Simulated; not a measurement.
Crystal: CuAu.

```
CELL_PARAMETERS angstrom
1.44306 0.83315 4.25617
-1.44306 0.83315 4.25617
0.00000 -1.66630 4.25617
ATOMIC_POSITIONS crystal
Au 0.00000 0.00000 0.00000
Cu 0.50000 0.50000 0.50000
```

The cell comes from a database or a generator and needn't be the stable form of this composition.

- Program: an electronic-structure code
- Task: relaxation of cell and atoms
- Functional: HF
- Potentials or basis: built-in PAW
- Cutoff: 420 eV (not typed: the program's choice for these potentials)
- k mesh: 6 × 6 × 6
- Occupations: fermi-dirac, width 0.05 eV
- Spin: no spin polarisation

At the start: volume 15.35 Å³/atom.

How do energy, volume and symmetry change on relaxing?

It ends after 8 steps and the volume is 18.01 Å³/atom (+17.3 %); space group R-3m (No. 166, to 0.05 Å).

The path:
| step | energy change (eV) | largest force (eV/Å) | volume (Å³) |
| --- | --- | --- | --- |
| 1 | 0.0000 | 0.0000 | 30.70 |
| 2 | -0.1800 | 0.0000 | 34.65 |
| 3 | -0.1844 | 0.0000 | 35.62 |
| 4 | -0.1826 | 0.0000 | 36.11 |
| 5 | -0.1822 | 0.0000 | 36.17 |
| 6 | -0.2263 | 0.0000 | 36.17 |
| 7 | -0.2275 | 0.0000 | 36.02 |
| 8 | -0.2264 | 0.0000 | 36.02 |

Final structure:
```
Au Cu
1.0
     1.53239    0.88472    4.42778
    -1.53239    0.88472    4.42778
     0.00000   -1.76945    4.42778
Au Cu
1 1
Direct
  0.00000 0.00000 0.00000
  0.50000 0.50000 0.50000
```

Caveat: the k mesh is coarse (spacing up to 0.43 Å⁻¹), so the values aren't converged, least of all with exact exchange; the volume moved by over 15 %; the plane-wave basis is chosen anew once the cell has moved, so the energies of steps on either side of that aren't comparable; the pressure holds a Pulay correction of +1.2 GPa for the finite cutoff; the PAW data sets come from PBE, with cores solved anew for the run's functional, which leaves a small shift of forces and pressure.

Run time: the HF cell relaxation behind this (2 atoms in its input) took 2.9 min on one NVIDIA H100 GPU, with 2 threads of AMD EPYC 7R13 (Zen 3). The host was shared, and the program was a development build.
